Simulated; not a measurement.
All numbers below come from an electronic-structure code, DFT PBE, scalar-relativistic, plane waves, PAW. Settings: cutoff 420 eV, Γ-centred meshes spaced at most about 0.3 Å⁻¹, and about 0.25 Å⁻¹ or finer for metals (2π included), Gaussian smearing. No spin polarisation.

Each guess is relaxed in cell and atoms at zero pressure, on a coarse mesh first where it starts far from rest and then on a converged one. The steps can't lower the symmetry of the start, but it can rise. Energies are static (0 K, no zero-point motion).

Two unrelaxed guesses for Sr₂SnO₄:

A.

```
CELL_PARAMETERS angstrom
4.84816 0.00000 0.00000
0.00000 4.84816 0.00000
0.00000 0.00000 5.35931
ATOMIC_POSITIONS crystal
Sr 0.00000 0.00000 0.00000
Sr 0.50000 0.50000 0.50000
Sn 0.50000 0.50000 0.00000
O 0.75630 0.00000 0.50000
O 0.24370 0.00000 0.50000
O 0.00000 0.24370 0.50000
O 0.00000 0.75630 0.50000
```

B.

```
CELL_PARAMETERS angstrom
0.00000 4.11810 4.11810
4.11810 0.00000 4.11810
4.11810 4.11810 0.00000
ATOMIC_POSITIONS crystal
Sr 0.00000 0.00000 0.00000
Sr 0.75000 0.75000 0.75000
Sn 0.50000 0.50000 0.50000
O 0.18040 0.18040 0.18040
O 0.18040 0.18040 0.45880
O 0.18040 0.45880 0.18040
O 0.45880 0.18040 0.18040
```

Question: Do they relax into the same structure? If not, which is lower?

Answer: No. A ends lower, by 0.68 eV/atom. A: P4/mmm at 18.0 Å³/atom → P4/mmm at 22.4 Å³/atom; B: F-43m at 20.0 Å³/atom → F-43m at 20.1 Å³/atom. Counting O atoms around Sn and Sr (those within 1.25 times the shortest such distance or 1.15 times the sum of covalent radii; a plus sign parts nearer from farther groups; the shortest distance is added where it is long for a bond; a slash parts the counts of unlike sites), the end of A has Sr 8/8+8 from 3.6 Å, Sn 16 from 4.1 Å and the end of B has Sr 4/12 from 3.5 Å, Sn 12 from 3.4 Å. The end of A holds O–O pairs (shortest 1.37 Å, as in superoxide); in the end of B the shortest O–O distance is 2.31 Å. End of A. Conventional cell: a = 5.003 Å, c = 6.258 Å. Around Sr on its first site lie 4 Sn at 3.54 Å and 8 O at 3.62 Å; Sn has 2 Sr at 3.13 Å and 4 Sr at 3.54 Å; O is surrounded by 1 O at 1.37 Å, 2 O at 2.57 Å, 2 Sr at 2.59 Å, 2 Sr at 3.62 Å and 5 O at 3.64–3.67 Å; 1 more site not described. End of B. Conventional cell: a = 8.260 Å. Around Sr on its first site lie 4 O at 2.16 Å and 4 Sr at 3.58 Å; Sn is surrounded by 12 O at 3.38 Å and 4 Sr at 3.58 Å; O is surrounded by 1 Sr at 2.16 Å, 3 O at 2.31 Å, 3 Sn at 3.38 Å, 3 Sr at 3.51 Å and 3 O at 3.53 Å; 1 more site not described.

Ends held by symmetry can be saddle points. Neither end is the lowest form computed: that has space group Cmce (No. 64), is reached from a Materials Project cell and lies 1.76 eV/atom below the better end. Some candidate types were left out of the draw beforehand, so a known form may be missing.
